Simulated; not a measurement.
IrW under changes of volume

One of the cells (14.779 Å³/atom); the others are scaled copies at fixed shape and fractional positions:

```
Ir W
1.0
     4.45200    0.00000    0.00000
     0.00000    2.76000    0.00000
     0.00000    0.00000    4.81100
Ir W
2 2
Direct
  0.75000 0.50000 0.33300
  0.25000 0.50000 0.66700
  0.75000 0.00000 0.83300
  0.25000 0.00000 0.16700
```

```yaml
Program: an electronic-structure code
Functional: PBE
Potentials_or_basis: built-in PAW
Cutoff: "420 eV (not typed: the program's choice for these potentials)"
k_mesh: 6 × 10 × 6
Occupations: fermi-dirac, width 0.05 eV
Spin: no spin polarisation
```

```csv
volume (Å³/atom),energy over the lowest point (meV/atom),pressure (GPa),largest force (eV/Å)
13.892,?,?,?
14.188,70.93,25.4,0.889
14.483,32.35,16.6,0.883
14.779,9.24,8.6,0.876
15.074,0.00,1.5,0.869
15.370,3.17,-4.8,0.861
15.666,17.46,-10.5,0.854
```

Problem. What does the run at 13.892 Å³/atom give?

Solution. Energy over the lowest point 126.74 meV/atom; pressure 35.3 GPa; largest force 0.893 eV/Å.

Worked out: A Birch-Murnaghan fit of order 3 (a polynomial in V^(-2/3)) to the other rows has its minimum at 15.14 Å³/atom with B0 = V·E''(V) = 335 GPa and B' = 4.7 at fixed shape and positions, which overstates the stiffness. It gives 127.04 meV/atom at 13.892 Å³/atom, against the run's 126.74, and -dE/dV = 35.5 GPa, against 35.3.

Energies are extrapolated to zero smearing.

Timing: 7 timed runs behind this (PBE single point; inputs of 4 atoms) took 4 to 6 s of wall time each (median 4.5 s), on 2 threads of Arm Neoverse V1. Launch command: `dft run input.yaml --threads 2 --pin off --max-ram 5120MiB --backend cpu --events-out ev --progress --plain --runs-dir out`. The hosts were shared with other jobs. The program was a development build.
